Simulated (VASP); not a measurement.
Input of a VASP 6.6.1 run:

Contents of INCAR:

```
SYSTEM = SrC2
PREC = Accurate
ENCUT = 520
EDIFF = 1E-7
ISMEAR = 0
SIGMA = 0.1
LREAL = .FALSE.
LASPH = .TRUE.
NELM = 100
ALGO = Normal
ISIF = 2
LWAVE = .FALSE.
LCHARG = .FALSE.
GGA = PS
NBANDS = 16
```

Contents of KPOINTS:

```
regular mesh
0
G
  6 6 6
  0 0 0
```

POSCAR

```
SrC2
1.0
   -2.0571500000      2.0571500000      3.3830000000
    2.0571500000     -2.0571500000      3.3830000000
    2.0571500000      2.0571500000     -3.3830000000
Sr C
1 2
Direct
    0.0000000000      0.0000000000      0.0000000000
    0.4120000000      0.4120000000      0.0000000000
    0.5880000000      0.5880000000      0.0000000000
```

Potentials or basis: VASP PAW PBE potentials, release 64 (Sr_sv, C).

Command:

```bash
$ cat potpaw_PBE.64/Sr_sv/POTCAR potpaw_PBE.64/C/POTCAR > POTCAR
$ mpirun -np 1 vasp_std > vasp.out
```

What does it give for the band gap on the k mesh?

1.81 eV, indirect (least direct gap 2.55 eV).

Predict the pressure.

5.4 GPa.

Predict the largest force.

6.834 eV/Å.

Stress tensor (GPa, compression positive):
```
-2.02  0.00  0.00
 0.00 -2.02  0.00
 0.00  0.00 20.33
```

Caveat: the standard files for N, O and F lose accuracy on very short bonds; the PAW data sets were made with another functional, which shifts forces and pressure a little. Expect the measured gap to be larger: semilocal functionals such as PBEsol lack the derivative discontinuity.

Run time: the PBEsol single point behind this (3 atoms in its input) took 20 s on one MPI rank of Intel Xeon 6975P-C (Granite Rapids). The host was shared with other jobs, which can slow a run.
